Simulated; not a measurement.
The cell comes from COD entry 1522607, which wasn't checked; take it as a given geometry.

ZnPt₃: DFT, PBE, all-electron LAPW, scalar-relativistic.

Command: `dft run input.yaml --threads 1 --pin off --max-ram 3072MiB --backend cpu --events-out ev --progress --plain --runs-dir out` The run took about 54 s on 1 thread of a shared machine.

```yaml
crystal:
  lattice:
    - [3.893, 0.0, 0.0]
    - [0.0, 3.893, 0.0]
    - [0.0, 0.0, 3.893]
  atoms:
    - { symbol: Zn, position: [0.0, 0.0, 0.0] }
    - { symbol: Pt, position: [0.0, 0.5, 0.5] }
    - { symbol: Pt, position: [0.5, 0.0, 0.5] }
    - { symbol: Pt, position: [0.5, 0.5, 0.0] }
kpoints:
  mp_grid: { grid: [9, 9, 9] }
  band_path:
    path:
      - [0.0, 0.0, 0.0]
      - [0.0, 0.5, 0.0]
      - [0.5, 0.5, 0.0]
      - [0.0, 0.0, 0.0]
      - [0.5, 0.5, 0.5]
      - [0.0, 0.5, 0.0]
      - [0.5, 0.5, 0.5]
      - [0.5, 0.5, 0.0]
    npoints: 8
scf:
  occupations: { method: fermi_dirac, width: 0.03 }
hamiltonian:
  xc: pbe
  pseudopotentials: { kind: all_electron, lapw: { basis_error: 0.001 } }
output:
  forces: true
  stress: true
  eigenvalues: true
  populations: true
  dos: { projected: true, de: 0.2, e_range: [-14, 8] }
```

Output:

```
Zn: projections on atomic orbitals take those of the free atom 1s2 2s2 2p6 3s2 3p6 3d10 4s2, of charge +0.00 (hamiltonian.pseudopotentials.projection_atoms)
Pt: projections on atomic orbitals take those of the free atom 1s2 2s2 2p6 3s2 3p6 3d10 4s2 4p6 4d10 4f14 5s2 5p6 5d9 6s1, of charge +0.00 (hamiltonian.pseudopotentials.projection_atoms)
LAPW: plane waves up to 8.496 Å⁻¹, error target 1.0e-3 eV per atom; small_component_spin mean_spin; Zn in spheres of 1.376 Å, 20 of its electrons in bands, Dirac shells []; Pt in spheres of 1.376 Å, 42 of its electrons in bands, Dirac shells []
Engine: dft
Pseudopotentials: kind: all_electron
Pseudopotential: Zn, LAPW, valence charge 20, Koelling and Harmon's equation, gaussian nucleus
Pseudopotential: Pt, LAPW, valence charge 42, Koelling and Harmon's equation, gaussian nucleus
Functional definition: PBE
  parameter kappa = 0.804
  parameter beta = 0.06672455060314922
  exchange = pbe_x(kappa = kappa, mu = beta*pi^2/3)
  correlation = pbe_c(beta = beta)
Crystal: 4 atoms, lattice volume = 59.000 Å³
Basis set: ecut = 274.9943499038362 eV, 619 PW (Γ), exchange–correlation at level 2
Bands: 88, of which v1, the nominal top of the filled ones, is band 73 counted from 1 (72 counted from 0)
Symmetry: 48 space group operations
Space group: Pm-3m (ITA 221), of the structure as read, at distance tolerance 3.9e-5 Å
k-points: 35 of 729
Non-local potential: Zn, projectors of the file, none
Non-local potential: Pt, projectors of the file, none
Initial density: superposition of atomic densities (chi_scale 0.1, normalization cell, long waves kept (reshape's long-wave potential 0.00 eV rms))
Initial wavefunctions: plane waves of lowest kinetic energy (no species holds an atomic orbital)
Functional: x = pbe(κ = 0.804, μ = 0.2195149727645171), c = pbe(β = 0.06672455060314922)
iter 1 solved again at ethr=1.94e-4 eV; its pass at ethr=1.00e-1 eV (dr2=2.83e-1 eV) is discarded
SCF iter   1: F=—  HF=-1551747.313943 eV  |F-HF|=—  |Δ(HF+E_count)|=         —  Δρ=2.91e-2  dr2=2.84e-1  ethr=1.94e-4  ⟨swp⟩=3.0  Hψ=19306  notcnv=0
preconditioner: auto → Kerker (q_TF=auto, 3.173 Å⁻¹)  [metal: Δε(μ)=0.049 eV  Ē_g=14.306 eV  σ=0.030 eV  W_gap=0.37  n_scr=26 (ndim 8)  ℏωp=31.3 eV  f_vac=0.002  D(μ)=2.61/eV (n_scr^D=26)]
SCF iter   2: F=—  HF=-1551746.396081 eV  |F-HF|=—  |Δ(HF+E_count)|=   9.18e-1  Δρ=1.08e-2  dr2=1.46e-1  ethr=1.94e-4  ⟨swp⟩=2.9  Hψ=9632  notcnv=0
SCF iter   3: F=—  HF=-1551746.261199 eV  |F-HF|=—  |Δ(HF+E_count)|=   1.35e-1  Δρ=8.99e-3  dr2=5.95e-2  ethr=1.00e-4  ⟨swp⟩=2.0  Hψ=9521  notcnv=0
SCF iter   4: F=—  HF=-1551746.243563 eV  |F-HF|=—  |Δ(HF+E_count)|=         —  Δρ=4.45e-3  dr2=1.96e-2  ethr=4.07e-5  ⟨swp⟩=2.0  Hψ=9138  notcnv=0
the basis was enlarged: its passes take 1.2 MiB over the memory plan, 1 of 1 planned eigensolver slots
SCF iter   5: F=—  HF=-1551746.241739 eV  |F-HF|=—  |Δ(HF+E_count)|=   1.82e-3  Δρ=3.19e-3  dr2=1.33e-2  ethr=1.34e-5  ⟨swp⟩=2.0  Hψ=8870  notcnv=0
SCF iter   6: F=—  HF=-1551746.239078 eV  |F-HF|=—  |Δ(HF+E_count)|=   2.66e-3  Δρ=1.53e-3  dr2=2.56e-3  ethr=9.10e-6  ⟨swp⟩=2.0  Hψ=8669  notcnv=0
iter 7 solved again at ethr=1.30e-7 eV; its pass at ethr=1.76e-6 eV (dr2=1.90e-4 eV) is discarded
SCF iter   7: F=—  HF=-1551746.238320 eV  |F-HF|=—  |Δ(HF+E_count)|=   7.58e-4  Δρ=4.69e-4  dr2=1.90e-4  ethr=1.30e-7  ⟨swp⟩=2.0  Hψ=15313  notcnv=0
SCF iter   8: F=—  HF=-1551746.238308 eV  |F-HF|=—  |Δ(HF+E_count)|=   1.18e-5  Δρ=2.08e-4  dr2=3.27e-5  ethr=1.30e-7  ⟨swp⟩=2.0  Hψ=9034  notcnv=0
SCF iter   9: F=—  HF=-1551746.238307 eV  |F-HF|=—  |Δ(HF+E_count)|=   1.01e-6  Δρ=7.44e-5  dr2=5.54e-6  ethr=2.24e-8  ⟨swp⟩=2.0  Hψ=9034  notcnv=0
SCF iter  10: F=—  HF=-1551746.238307 eV  |F-HF|=—  |Δ(HF+E_count)|=   5.36e-7  Δρ=2.78e-5  dr2=5.39e-7  ethr=3.80e-9  ⟨swp⟩=2.0  Hψ=9034  notcnv=0
SCF iter  11: F=—  HF=-1551746.238307 eV  |F-HF|=—  |Δ(HF+E_count)|=   3.52e-8  Δρ=1.06e-5  dr2=6.73e-8  ethr=3.69e-10  ⟨swp⟩=2.0  Hψ=9034  notcnv=0
SCF iter  12: F=-1551746.238307 eV  HF=-1551746.238307 eV  |F-HF|=2.33e-9  |Δ(HF+E_count)|=   5.26e-8  Δρ=2.40e-6  dr2=2.43e-9  ethr=4.61e-11  ⟨swp⟩=2.0  Hψ=9034  notcnv=0
SCF 1 converged in 12 iterations: F = -1551746.238307 eV  dr2 = 2.43e-9
NSCF: frozen V_eff on 57 k-points
SCF converged after 12 iterations
Free energy (F): -1551746.238307 eV
Harris-Foulkes:  -1551746.238307 eV  (|F-HF|=2.33e-9)
Internal energy: -1551746.224981 eV  (E = F + TS)
E sigma→0 (E₀):  -1551746.231644 eV
Entropy (-TS):   -0.013326 eV (-3.332 meV/atom)
Fermi energy:    25.486309 eV
--- Per-component energies (eV) ---
  E_band       = -10620.534327
  E_kinetic    = 1756445.663308
  E_xc         = -31034.364792
  E_electrostatic = -3277157.523497  (all electrons and nuclei)
  E_smearing   = -0.013326  (= −TS)
  E_closure    = 0.000000  (closes the sum)
  E_atoms      = -1551725.568399  (free atoms, spherical and without spin; not in F)
  Σ components = -1551746.238307   (vs F -1551746.238307, Δ=0.00e0)
  Basis errors (estimates in eV, not in F): energy 1.8e-4 per atom: plane waves 1.5e-4 (1.1e-4 summed), levels above the bands 7.4e-261, relativity 5.6e-8, radial functions 3.9e-5, core shells 1.3e-7; eigenvalues (radial functions only) 5.5e-6; not estimated: angular momenta, meshes, grids; target (lapw.basis_error) 1.0e-3; muffin-tin radii Zn 1.376 Å, Pt 1.376 Å
--- Forces (eV/Å), atoms counted from 1 ---
  atom   1  Zn    -0.00000000    -0.00000000     0.00000000
  atom   2  Pt    -0.00000000     0.00000000     0.00000000
  atom   3  Pt    -0.00000000    -0.00000000     0.00000000
  atom   4  Pt    -0.00000000     0.00000000     0.00000000
  max |Σ_I F_I| component: 7.98e-30 eV/Å
--- Stress (GPa, compression-positive) ---
        6.176509       0.000000       0.000000
        0.000000       6.176509       0.000000
        0.000000       0.000000       6.176509
  P = ⅓ Tr σ = 6.1765 GPa (61.765 kbar)
--- Band table (eV; the first three rows and the last of 35) ---
  k-point 0: bands = ["-277.6133", "-277.6133", "-277.6133", "-277.6133", "-277.6133", "-277.6133", "-277.5868", "-277.5868", "-277.5868", "-277.5682", "-277.5682", "-277.5682", "-277.5436", "-277.5436", "-277.5436", "-100.1040", "-72.8226", "-72.7855", "-72.7855", "-54.2712", "-54.2712", "-54.2712", "-41.3611", "-41.3611", "-41.3611", "-41.3495", "-41.3473", "-41.3473", "-41.3192", "-41.3192", "-41.3192", "-41.3184", "-41.3184", "-41.3184", "-41.3008", "-41.3008", "-41.3008", "-41.3001", "-41.3001", "-41.3001", "-41.2933", "-41.2933", "-41.2933", "-27.2193", "-27.2193", "-27.2193", "-26.9802", "-26.9802", "-26.9802", "-26.8733", "-26.8733", "-26.8733", "15.3640", "18.0840", "18.0840", "18.3252", "18.3252", "18.3252", "18.4056", "20.2988", "20.2988", "20.2988", "20.9659", "20.9659", "23.6852", "23.6852", "23.6852", "24.8061", "24.8061", "25.7864", "26.2706", "26.2706", "26.2706", "26.6906", "26.6906", "26.6906", "32.4129", "33.6553", "33.6553", "35.5052", "35.5052", "35.5052", "37.9162", "37.9162", "37.9162", "41.2976", "44.4679", "44.4679"]
  k-point 1: bands = ["-277.6133", "-277.6133", "-277.6133", "-277.6133", "-277.6133", "-277.6133", "-277.5868", "-277.5868", "-277.5868", "-277.5682", "-277.5682", "-277.5682", "-277.5436", "-277.5436", "-277.5436", "-100.1040", "-72.8216", "-72.7865", "-72.7855", "-54.2712", "-54.2712", "-54.2712", "-41.3611", "-41.3611", "-41.3611", "-41.3495", "-41.3474", "-41.3473", "-41.3192", "-41.3192", "-41.3192", "-41.3185", "-41.3185", "-41.3185", "-41.3008", "-41.3007", "-41.3007", "-41.3002", "-41.3002", "-41.3001", "-41.2933", "-41.2933", "-41.2933", "-27.2136", "-27.2136", "-27.2096", "-26.9819", "-26.9819", "-26.9807", "-26.8843", "-26.8776", "-26.8776", "15.5225", "18.1258", "18.1399", "18.3528", "18.3694", "18.3694", "18.5109", "20.2904", "20.3527", "20.3527", "20.8896", "21.0403", "23.4806", "23.4806", "23.6336", "24.6223", "24.8003", "25.5178", "25.5178", "25.6411", "26.0042", "26.2710", "27.6249", "27.6249", "32.3428", "33.6206", "34.0473", "35.6128", "35.6128", "36.0578", "37.3584", "37.8813", "37.8813", "41.4325", "44.3604", "45.2412"]
  k-point 2: bands = ["-277.6133", "-277.6133", "-277.6133", "-277.6133", "-277.6133", "-277.6133", "-277.5868", "-277.5868", "-277.5868", "-277.5682", "-277.5682", "-277.5682", "-277.5436", "-277.5436", "-277.5436", "-100.1040", "-72.8188", "-72.7893", "-72.7855", "-54.2712", "-54.2712", "-54.2712", "-41.3611", "-41.3611", "-41.3611", "-41.3493", "-41.3475", "-41.3473", "-41.3192", "-41.3192", "-41.3192", "-41.3185", "-41.3185", "-41.3185", "-41.3008", "-41.3007", "-41.3007", "-41.3002", "-41.3002", "-41.3001", "-41.2933", "-41.2933", "-41.2933", "-27.1980", "-27.1980", "-27.1814", "-26.9871", "-26.9871", "-26.9817", "-26.9157", "-26.8884", "-26.8884", "15.9855", "18.2281", "18.2801", "18.4257", "18.4888", "18.4888", "18.8077", "20.2671", "20.5046", "20.5046", "20.6401", "21.2725", "23.0119", "23.0119", "23.5033", "24.0715", "24.7203", "24.7203", "24.7327", "24.7568", "25.2505", "26.2720", "28.9107", "28.9107", "31.6357", "33.5304", "35.4465", "35.4465", "35.4911", "36.3479", "37.2448", "38.2418", "38.2418", "41.7803", "43.8038", "44.8223"]
  k-point 34: bands = ["-277.6133", "-277.6133", "-277.6133", "-277.6133", "-277.6133", "-277.6133", "-277.5868", "-277.5868", "-277.5868", "-277.5682", "-277.5682", "-277.5682", "-277.5436", "-277.5436", "-277.5436", "-100.1040", "-72.7985", "-72.7974", "-72.7974", "-54.2713", "-54.2713", "-54.2713", "-41.3624", "-41.3624", "-41.3584", "-41.3481", "-41.3481", "-41.3481", "-41.3202", "-41.3202", "-41.3202", "-41.3175", "-41.3175", "-41.3175", "-41.3011", "-41.3011", "-41.3011", "-41.2998", "-41.2998", "-41.2998", "-41.2946", "-41.2927", "-41.2927", "-27.3487", "-27.1516", "-27.1505", "-27.1505", "-26.9227", "-26.9227", "-26.8657", "-26.8657", "-26.8649", "18.0057", "18.0474", "18.0474", "18.2355", "18.8673", "18.8673", "19.8741", "19.9991", "19.9991", "21.7547", "21.7547", "21.8749", "22.9652", "23.3702", "23.3702", "23.8799", "23.8799", "24.2335", "24.5750", "24.5750", "25.3723", "25.8163", "26.1052", "26.1052", "30.0385", "30.6439", "30.6439", "31.2441", "40.6770", "40.7280", "40.7280", "40.8008", "41.9163", "42.0785", "42.0785", "44.8370"]
--- Löwdin populations: 4 sites ---
  site symbol       q [e]
     0     Zn     28.9940
     1     Pt     78.0840
     2     Pt     78.0840
     3     Pt     78.0840
  spilling = 0.002856 (of n_electrons = 264.000000)
```

populations.tsv:

```
# site	symbol	l	j	q
# orbitals = lowdin
# n_electrons = 264.000000
# spilling = 0.002856
# projection_atom_Zn: 1s2 2s2 2p6 3s2 3p6 3d10 4s2
# projection_atom_Pt: 1s2 2s2 2p6 3s2 3p6 3d10 4s2 4p6 4d10 4f14 5s2 5p6 5d9 6s1
0	Zn	0_1S	-	1.999995
0	Zn	0_2S	-	1.999768
0	Zn	0_3S	-	1.993980
0	Zn	0_4S	-	1.028398
0	Zn	1_2P	-	5.999999
0	Zn	1_3P	-	5.999688
0	Zn	2_3D	-	9.972122
1	Pt	0_1S	-	2.000000
1	Pt	0_2S	-	1.999993
1	Pt	0_3S	-	1.999914
1	Pt	0_4S	-	1.999151
1	Pt	0_5S	-	1.987456
1	Pt	0_6S	-	1.073063
1	Pt	1_2P	-	6.000000
1	Pt	1_3P	-	6.000000
1	Pt	1_4P	-	5.999986
1	Pt	1_5P	-	5.998275
1	Pt	2_3D	-	10.000000
1	Pt	2_4D	-	9.999992
1	Pt	2_5D	-	9.026158
1	Pt	3_4F	-	13.999993
2	Pt	0_1S	-	2.000000
2	Pt	0_2S	-	1.999993
2	Pt	0_3S	-	1.999914
2	Pt	0_4S	-	1.999151
2	Pt	0_5S	-	1.987456
2	Pt	0_6S	-	1.073063
2	Pt	1_2P	-	6.000000
2	Pt	1_3P	-	6.000000
2	Pt	1_4P	-	5.999986
2	Pt	1_5P	-	5.998275
2	Pt	2_3D	-	10.000000
2	Pt	2_4D	-	9.999992
2	Pt	2_5D	-	9.026158
2	Pt	3_4F	-	13.999993
3	Pt	0_1S	-	2.000000
3	Pt	0_2S	-	1.999993
3	Pt	0_3S	-	1.999914
3	Pt	0_4S	-	1.999151
3	Pt	0_5S	-	1.987456
3	Pt	0_6S	-	1.073063
3	Pt	1_2P	-	6.000000
3	Pt	1_3P	-	6.000000
3	Pt	1_4P	-	5.999986
3	Pt	1_5P	-	5.998275
3	Pt	2_3D	-	10.000000
3	Pt	2_4D	-	9.999992
3	Pt	2_5D	-	9.026158
3	Pt	3_4F	-	13.999993
```
